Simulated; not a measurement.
Cd₂TeSe: course of a relaxation

These are results of an electronic-structure code, DFT PBE, scalar-relativistic, plane waves, PAW, not measurements. Run with 420 eV cutoff, 8×8×6 k-mesh, Gaussian smearing of 0.02 eV, no spin polarisation.

What was changed: biaxial strain in the a-b plane, c and atoms relaxed: -6.0 %.

Command:

```bash
dft run input.yaml --threads 1 --pin off --max-ram 2560MiB --backend cpu --events-out ev --progress --plain --runs-dir out
```

Input:

```yaml
crystal:
  lattice:
    - [4.2641964296, 0.0, 0.0]
    - [0.0, 4.2641964296, 0.0]
    - [0.0, 0.0, 6.6240613537]
  atoms:
    - { symbol: Cd, position: [0.5, 0.0, 0.7662752736] }
    - { symbol: Cd, position: [0.0, 0.5, 0.2337247264] }
    - { symbol: Te, position: [0.0, 0.0, 0.5] }
    - { symbol: Se, position: [0.5, 0.5, 0.0] }
basis:
  ecutwfc: 420
kpoints:
  mp_grid: { grid: [8, 8, 6] }
hamiltonian:
  xc: pbe
scf:
  occupations: { method: gaussian, width: 0.02 }
output:
  forces: true
  stress: true
  eigenvalues: true
relax:
  adjacent_minimum: "off"
  f_tol: 0.008
  max_steps: 40
  cell: { stress_tol: 0.015, fix: [a, b, gamma] }
```

F is the free energy. Steps run on the plane waves of an earlier cell, but the last one, and at times one on the way, on a freshly chosen basis, so a repeated geometry can differ a little in energy. The held parts of the cell keep their stress, so P needn't end at zero.

Steps:

```csv
step,F − F(1) (eV),largest force component (eV/Å),V (Å³/atom),P (GPa)
1,0.0000,0.022,30.112,4.12
2,-0.0380,0.157,31.570,1.45
3,-0.0424,0.067,31.371,1.80
4,-0.0431,0.000,31.319,1.87
5,-0.0441,0.000,31.319,1.87
```

Relaxed structure:

```
CELL_PARAMETERS angstrom
4.26420 0.00000 0.00000
0.00000 4.26420 0.00000
0.00000 0.00000 6.88962
ATOMIC_POSITIONS crystal
Cd 0.50000 0.00000 0.76590
Cd 0.00000 0.50000 0.23410
Te 0.00000 0.00000 0.50000
Se 0.50000 0.50000 0.00000
```

Symmetry: P-4m2, No. 115, tetragonal system. Conventional cell: a = 4.264 Å, b = 4.264 Å, c = 6.890 Å, α = 90.00°, β = 90.00°, γ = 90.00°. Cd (site symmetry 2mm) has 2 Se at 2.67 Å and 2 Te at 2.81 Å as nearest neighbours. Te (site symmetry -4m2) has 4 Cd at 2.81 Å as nearest neighbours. Se (site symmetry -4m2) is surrounded by 4 Cd at 2.67 Å.

The run converged. The run took 2.9 min on 1 thread of Arm Neoverse V1, with other jobs on the host, peak memory 0.53 GiB.